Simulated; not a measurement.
The system is YbAl3.

```
Yb Al
1.0
     4.29210    0.00000    0.00000
     0.00000    4.29210    0.00000
     0.00000    0.00000    4.29210
Yb Al
1 3
Direct
  0.00000 0.00000 0.00000
  0.50000 0.00000 0.50000
  0.50000 0.50000 0.00000
  0.00000 0.50000 0.50000
```

The cell comes from a database or a generator and needn't be the stable form of this composition.

| Property | Result |
| --- | --- |
| Program | unnamed code |
| Task | relaxation of cell and atoms |
| Functional | PBEsol |
| Dispersion | D4 |
| Potentials or basis | built-in PAW |
| Cutoff | 420 eV (not typed: the program's choice for these potentials) |
| k mesh | 6 × 6 × 6 |
| Occupations | fermi-dirac, width 0.05 eV |
| Spin | collinear spin, ferromagnetic start |
| Starting moments | [1.0, 0.0, 0.0, 0.0] μB |

At the start: volume 19.77 Å³/atom.

Q: How do energy, volume and symmetry change on relaxing?

A: It ends after 6 steps and the volume is 17.89 Å³/atom (-9.5 %); space group Pm-3m (No. 221, to 0.05 Å); moment 0.00 μB per cell.

The path:
```tsv
step	energy change (eV)	largest force (eV/Å)	volume (Å³)
1	0.0000	0.0000	79.07
2	-0.1165	0.0000	67.89
3	-0.1652	0.0000	72.18
4	-0.1667	0.0000	71.60
5	-0.1667	0.0000	71.55
6	-0.1655	0.0000	71.55
```

Final structure:
```yaml
crystal:
  lattice:
    - [4.15157, 0.00000, 0.00000]
    - [0.00000, 4.15157, 0.00000]
    - [0.00000, 0.00000, 4.15157]
  atoms:
    - { symbol: Yb, position: [0.00000, 0.00000, 0.00000] }
    - { symbol: Al, position: [0.50000, 0.00000, 0.50000] }
    - { symbol: Al, position: [0.50000, 0.50000, 0.00000] }
    - { symbol: Al, position: [0.00000, 0.50000, 0.50000] }
```

Caveat: the plane-wave basis is chosen anew once the cell has moved, so the energies of steps on either side of that aren't comparable; without U or exact exchange the f levels are misplaced, which can close gaps and shift moments and volumes; pairwise dispersion overbinds metals, which lowers pressure and volume; the PAW data sets come from PBE, with cores solved anew for the run's functional, which leaves a small shift of forces and pressure; the starting moments weren't kept.

A run of the PBEsol+D4 cell relaxation behind this (4 atoms in its input) needed 31 s of wall time on one thread of Intel Xeon at 2.3 GHz, with a peak memory of 0.44 GiB. Launch command: `dft run input.yaml --threads 1 --pin off --max-ram 3584MiB --backend cpu --events-out ev --progress --plain --runs-dir out`. The host was shared with other jobs. The program was a development build.
